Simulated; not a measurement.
**MnIr under changes of volume**

One of the cells (13.143 Å³/atom); the others are scaled copies at fixed shape and fractional positions:

```
Ir Mn
1.0
     1.33337    0.76982    4.26794
    -1.33337    0.76982    4.26794
     0.00000   -1.53964    4.26794
Ir Mn
1 1
Direct
  0.00000 0.00000 0.00000
  0.50000 0.50000 0.50000
```

The cell comes from a database or a generator and needn't be the stable form of this composition.

- Program: an electronic-structure code
- Functional: PBE0
- Potentials or basis: built-in PAW
- Cutoff: 420 eV (not typed: the program's choice for these potentials)
- k mesh: 6 × 6 × 6
- Occupations: fermi-dirac, width 0.05 eV
- Spin: collinear spin, ferromagnetic start
- Starting moments: [0.6, 4.0] μB

```csv
volume (Å³/atom),energy over the lowest point (meV/atom),pressure (GPa),moment (μB per cell)
12.627,146.00,35.9,3.20
12.885,94.49,28.4,3.20
13.143,51.39,22.0,3.25
13.400,?,?,?
13.658,0.00,10.5,3.26
```

Question: What does the run at 13.400 Å³/atom give?

Answer: Energy over the lowest point 21.02 meV/atom; pressure 15.9 GPa; moment 3.25 μB per cell.

Worked out: A Birch-Murnaghan fit of order 2 (a polynomial in V^(-2/3)) to the other rows has no minimum within the range. It gives 21.31 meV/atom at 13.400 Å³/atom, against the run's 21.02, and -dE/dV = 16.2 GPa, against 15.9. A parabola through the other rows of the moment, of slope 0.0491 μB per Å³/atom there, gives 3.25 μB, against the run's 3.25.

Energies are extrapolated to zero smearing.

Caveats: all runs use coarse meshes; the magnetic or orbital state may not be the lowest; the PAW data sets come from PBE, with cores solved anew for the run's functional, which leaves a small shift of forces and pressure; the starting moments weren't kept; the thresholds are loose for stress.

Run times: 5 timed runs behind this (PBE0 single point; inputs of 2 atoms) took 3.2 to 4.2 min of wall time each (median 3.5 min), on 2 threads of Intel Xeon at 2.7 GHz. Launch command: `dft run input.yaml --threads 2 --pin off --max-ram 5632MiB --backend cpu --events-out ev --progress --plain --runs-dir out`. The hosts were shared, so the times are rough. The program was a development build.
